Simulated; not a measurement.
The cell is a 14-atom cell of Sc2ZnS4 (Fd-3m) from a materials database; cell and atoms were relaxed with r2SCAN. Sc is surrounded by 6 S at 2.58 Å; Zn is surrounded by 4 S at 2.35 Å; S is surrounded by 1 Zn at 2.35 Å and 3 Sc at 2.58 Å.

Space group Fd-3m:1 (No. 227). a = 10.492 Å, b = 10.492 Å, c = 10.492 Å, α = 90.00°, β = 90.00°, γ = 90.00°
```tsv
atom	site	symmetry	x	y	z
Sc	16d	.-3m	0.1250	0.8750	0.3750
Zn	8a	-43m	0.2500	0.2500	0.2500
S	32e	.3m	0.3795	0.1205	0.1205
```

4 runs of a PAW code on this cell differ in the functional (and in the settings that go with it). Levels are in eV from each run's valence top; v1 is the last filled band, c1 the first empty one.

Run A, mean stress +0.2 GPa (compression positive):

| point | v4 | v3 | v2 | v1 | c1 | c2 |
| --- | --- | --- | --- | --- | --- | --- |
| Γ | -1.25 | 0.00 | 0.00 | 0.00 | 1.57 | 2.57 |
| X | -1.10 | -1.10 | -0.88 | -0.88 | 2.89 | 2.89 |
| U | -1.31 | -1.19 | -1.02 | -0.77 | 3.17 | 3.18 |

Run B, mean stress +1.0 GPa (compression positive):

| point | v4 | v3 | v2 | v1 | c1 | c2 |
| --- | --- | --- | --- | --- | --- | --- |
| Γ | -1.11 | 0.00 | 0.00 | 0.00 | 0.54 | 1.51 |
| X | -1.02 | -1.02 | -0.81 | -0.81 | 1.75 | 1.75 |
| U | -1.20 | -1.10 | -0.94 | -0.70 | 2.01 | 2.02 |

Run C, mean stress +0.1 GPa (compression positive):

| point | v4 | v3 | v2 | v1 | c1 | c2 |
| --- | --- | --- | --- | --- | --- | --- |
| Γ | -1.28 | 0.00 | 0.00 | 0.00 | 2.24 | 3.27 |
| X | -1.12 | -1.12 | -0.91 | -0.91 | 3.58 | 3.58 |
| U | -1.34 | -1.23 | -1.04 | -0.79 | 3.87 | 3.88 |

Run D, mean stress 0.0 GPa (compression positive):

| point | v4 | v3 | v2 | v1 | c1 | c2 |
| --- | --- | --- | --- | --- | --- | --- |
| Γ | -1.15 | 0.00 | 0.00 | 0.00 | 0.93 | 1.87 |
| X | -1.04 | -1.04 | -0.82 | -0.82 | 2.13 | 2.13 |
| U | -1.22 | -1.12 | -0.95 | -0.72 | 2.39 | 2.41 |

Q: Match the runs to PBE, r2SCAN, HSE06, PBE0.

A: A is HSE06, B is PBE, C is PBE0, D is r2SCAN. In order of the gap: PBE 0.54, r2SCAN 0.93, HSE06 1.57, PBE0 2.24 eV.

Calculated for a static, non-magnetic cell.

The stress of a hybrid is loosely converged in these runs.

Wall times with 14 atoms in the input: r2SCAN single point, 18 s; PBE band structure, 19 s; PBE relaxation, 26 s; r2SCAN relaxation, 31 s; PBE0 single point, 2.9 min; HSE06 single point, 3.4 min. They ran on one NVIDIA H100 GPU, with 2 threads of AMD EPYC 7R13 (Zen 3). Each time covers all that its run computed. The hosts were shared with other jobs. The program was a development build.
